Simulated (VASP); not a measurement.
**From an unnamed-code input to VASP: NaCuO₂ (strained database structure)**

Unnamed-code input

```yaml
crystal:
  lattice:
    - [3.3300124324, -1.4223228809, -0.0073132319]
    - [3.3300124324, 1.4223228809, -0.0073132319]
    - [-3.228611161, 0.0, 5.4487880317]
  atoms:
    - { symbol: Na, position: [0.0, 0.0, 0.5] }
    - { symbol: Cu, position: [0.0, 0.0, 0.0] }
    - { symbol: O, position: [0.5720486818, 0.5720486818, 0.2177958521] }
    - { symbol: O, position: [0.4279513182, 0.4279513182, 0.7822041479] }
kpoints:
  mp_grid: { grid: [10, 10, 6] }
  band_path:
    path:
      - [0.0, 0.0, 0.0]
      - [-0.3117822098, 0.3117822098, 0.0]
      - [-0.6882177902, -0.3117822098, 0.0]
      - [-0.5, -0.5, 0.0]
      - [-0.5, -0.5, 0.5]
      - [-0.7214587972, -0.2785412028, 0.5]
      - [-0.2785412028, 0.2785412028, 0.5]
      - [0.0, 0.0, 0.5]
      - [-0.5, 0.0, 0.5]
      - [-0.1671247217, 0.1671247217, 0.5]
      - [-0.138021, 0.140625, -0.5]
    npoints: 1
hamiltonian:
  xc: pbe
scf:
  occupations: { method: fermi_dirac, width: 0.02 }
  n_extra_bands: 5
output:
  forces: true
  stress: true
  eigenvalues: true
```

Question: Translate this input to VASP.

Answer: 

INCAR

```
IBRION = -1
LASPH = .TRUE.
PREC = Accurate
GGA = PE
ENCUT = 520
EDIFF = 1E-7
LREAL = .FALSE.
NBANDS = 23
NSW = 0
LCHARG = .FALSE.
ISIF = 2
ISMEAR = -1
NELM = 120
SIGMA = 0.02
LWAVE = .FALSE.
```

KPOINTS

```
KPOINTS created by Atomic Simulation Environment
0
Gamma
10 10 6
0 0 0
```

KPOINTS_OPT

```
special points
11
Reciprocal
0.0000000000 0.0000000000 0.0000000000 1
-0.3117822098 0.3117822098 0.0000000000 1
-0.6882177902 -0.3117822098 0.0000000000 1
-0.5000000000 -0.5000000000 0.0000000000 1
-0.5000000000 -0.5000000000 0.5000000000 1
-0.7214587972 -0.2785412028 0.5000000000 1
-0.2785412028 0.2785412028 0.5000000000 1
0.0000000000 0.0000000000 0.5000000000 1
-0.5000000000 0.0000000000 0.5000000000 1
-0.1671247217 0.1671247217 0.5000000000 1
-0.1380210000 0.1406250000 -0.5000000000 1
```

POSCAR

```
Na Cu O
 1.0000000000000000
     3.3300124324000002   -1.4223228808999999   -0.0073132319000000
     3.3300124324000002    1.4223228808999999   -0.0073132319000000
    -3.2286111609999999    0.0000000000000000    5.4487880317000004
 Na  Cu  O
   1   1   2
Cartesian
 -1.6143055805000002  0.0000000000000000  2.7243940158500002
 -0.0000000000000000  0.0000000000000000  0.0000000000000000
  3.1066803255534401  0.0000000000000000  1.1783563830934325
  0.3247333782465607 -0.0000000000000000  4.2558051848065670
```

VASP ran with the recommended PBE PAW datasets (30 valence electrons in the cell). Other inputs would serve too.

|  | unnamed code | VASP |
| --- | --- | --- |
| gap between bands v and c | 0.41 eV | 0.38 eV |
| least direct gap | 0.77 eV | 0.75 eV |
| pressure | -3.7 GPa | -3.2 GPa |
| largest force | 0.30 eV/Å | 0.40 eV/Å |

The two codes use different PAW datasets and cutoffs. VASP's cell holds 30 valence electrons and the unnamed code's 40. The unnamed code's stress includes a Pulay correction; VASP's doesn't.

Cost: the PBE single point behind this (4 atoms in its input) took 3.3 min of wall time on one MPI rank of Intel Xeon Platinum 8488C. Command: `mpirun -np 1 vasp_std`. The host was shared with other jobs.
